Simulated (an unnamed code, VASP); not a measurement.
## One calculation of HCl, two programs

```
H Cl
1.0
     0.00000    2.67500    2.85500
     2.51500    0.00000    2.85500
     2.51500    2.67500    0.00000
H Cl
1 1
Direct
  0.00000 0.00000 0.00000
  0.50000 0.50000 0.50000
```

Alike in both runs: task single point; functional PBE; dispersion D3(BJ); k mesh 6 × 6 × 6; occupations gaussian, width 0.1 eV; no spin polarisation.

```csv
,VASP,unnamed code
version,VASP 6.6.1,unnamed code
potentials or method,"VASP PAW PBE potentials, release 64 (H, Cl)","scalar-relativistic, plane waves, PAW"
plane-wave cutoff (eV),520,420
valence electrons in the cell,8,8
```

```tsv
	VASP	unnamed code	unnamed code less VASP
gap on the k mesh at the Fermi level (eV)	none	none	-
pressure (GPa)	-10.2	-10.2	+0.04
largest component of the traceless stress (GPa)	5.27	5.25	-0.017
```

A gap of «none» marks a metal or a gap that the smearing closes. With one functional, cell and mesh, what is left measures potentials, basis and numerics.

Caveats: pairwise dispersion overbinds metals, which lowers pressure and volume.

Run times:

- unnamed code: 2.1 s of wall time on 1 thread of an Arm Neoverse V1, started by `dft run input.yaml --threads 1 --pin off --max-ram 2560MiB --backend cpu --events-out ev --progress --plain --runs-dir out`.

Each time is that of a single run on a shared host, so it is rough. A time includes anything else that the run computed. The unnamed code was a development build. These times show the scale of the cost.
